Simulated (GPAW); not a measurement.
Runs of GPAW 26.7.0 on BeSe. It takes space group F-43m (No. 216, cubic). The conventional cell has a = 5.070 Å, b = 5.070 Å, c = 5.070 Å, α = 90.00°, β = 90.00°, γ = 90.00°. Se (site symmetry -43m) is surrounded by 4 Be at 2.20 Å. Be (site symmetry -43m) has 4 Se at 2.20 Å as nearest neighbours. 

```csv
task,level,potentials or basis,k mesh,cutoff (eV),smearing,response ecut,frequency,extrapolate,qp bands,integrate gamma,mesh quality,gap on the mesh (eV),pressure (GPa)
band structure,PBE,"GPAW PAW data sets (gpaw-data 1.2.1), pw",9 × 9 × 9,800,fermi-dirac 0.05 eV,-,-,-,-,-,not flagged,2.61,5.9
single point,PBEsol,"PAW data sets generated in the run's folder for this functional, pw",9 × 9 × 9,800,fermi-dirac 0.05 eV,-,-,-,-,-,not flagged,2.47,(a)
band structure,LDA,"the program's PAW data sets (release 1.2.1) made for this functional, pw",9 × 9 × 9,800,fermi-dirac 0.05 eV,-,-,-,-,-,not flagged,2.47,1.1
single point,LDA,"the program's PAW data sets (release 1.2.1) made for this functional, pw",7 × 7 × 7,600,fermi-dirac 0.05 eV,-,-,-,-,-,not flagged,2.52,1.1
```

Alike in all rows: no spin polarisation; cell as given.

Fill in the values left out.

(a) 3.0.

Caveats: the mesh misses the band edges, which the band path finds closer together (some runs); an odd mesh through Γ misses points on the zone boundary, where band edges often lie (some runs); the cutoff is short for stress and forces, so pressures can be off by a GPa or more (some runs).

A k mesh can miss the band edges, and the runs leave out spin-orbit coupling on Se.

Wall times with 2 atoms in the input: LDA single point, 6.5 s; PBEsol single point, 16 s; PBE band structure, 22 s; LDA band structure, 29 s. They ran on one thread of Arm Neoverse V1 or Arm Neoverse V2. The times give a sense of scale, and aren't a controlled comparison. The hosts were shared with other jobs, which can slow a run.
